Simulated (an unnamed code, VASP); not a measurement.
# Si2Ru in VASP and in the unnamed code

The input INCAR:

```
SYSTEM = Si2Ru
ALGO = Fast
EDIFF = 1E-7
ENCUT = 520
ISIF = 2
ISMEAR = 0
LASPH = .TRUE.
LCHARG = .FALSE.
LREAL = .FALSE.
LWAVE = .FALSE.
NBANDS = 18
NELM = 100
PREC = Accurate
SIGMA = 0.1
```

Contents of KPOINTS:

```
k-points
0
G
  12 12 12
  0 0 0
```

File POSCAR:

```
Si2Ru
1.0
    0.0000000000      2.9040013586      2.9040013586
    2.9040013586      0.0000000000      2.9040013586
    2.9040013586      2.9040013586      0.0000000000
Si Ru
2 1
Direct
    0.2500000000      0.2500000000      0.2500000000
    0.7500000000      0.7500000000      0.7500000000
    0.0000000000      0.0000000000      0.0000000000
```

Input for the unnamed code:

```yaml
crystal:
  lattice:
    - [0.0, 2.9040013586, 2.9040013586]
    - [2.9040013586, 0.0, 2.9040013586]
    - [2.9040013586, 2.9040013586, 0.0]
  atoms:
    - { symbol: Si, position: [0.25, 0.25, 0.25] }
    - { symbol: Si, position: [0.75, 0.75, 0.75] }
    - { symbol: Ru, position: [0.0, 0.0, 0.0] }
basis:
  ecutwfc: 420
kpoints:
  mp_grid: { grid: [12, 12, 12] }
hamiltonian:
  xc: lda
scf:
  occupations: { method: gaussian, width: 0.1 }
output:
  forces: true
  stress: true
  eigenvalues: true
```

Alike in both runs: task single point; functional LDA; k mesh 12 × 12 × 12; occupations gaussian, width 0.1 eV; no spin polarisation.

```csv
,VASP,unnamed code
version,VASP 6.6.1,unnamed code
potentials or method,"VASP PAW LDA potentials, release 64 (Si, Ru_pv)","scalar-relativistic, plane waves, PAW"
plane-wave cutoff (eV),520,420
valence electrons in the cell,22,24
```

The unnamed code gave:

| Property | Result |
| --- | --- |
| gap on the k mesh at the Fermi level (eV) | none |
| pressure (GPa) | -15.7 |

What did VASP give for the same quantities?

gap on the k mesh at the Fermi level (eV): none; pressure (GPa): -15.4.

A gap of «none» marks a metal or a gap that the smearing closes. The two sets of potentials don't hold the same shells in valence.

Caveats: so large a pressure means that the cell lies far from this level's equilibrium, or that cutoff or potentials fall short (VASP).

How long it took:

- unnamed code: 6.2 s of wall time on 1 thread (processor not recorded), started by `dft run input.yaml --threads 1 --pin off --max-ram 1331MiB --backend cpu --events-out ev --progress --plain --runs-dir out`.

Each run was timed once on a shared host, so it is rough. A time includes anything else that the run computed. The unnamed code was a development build.
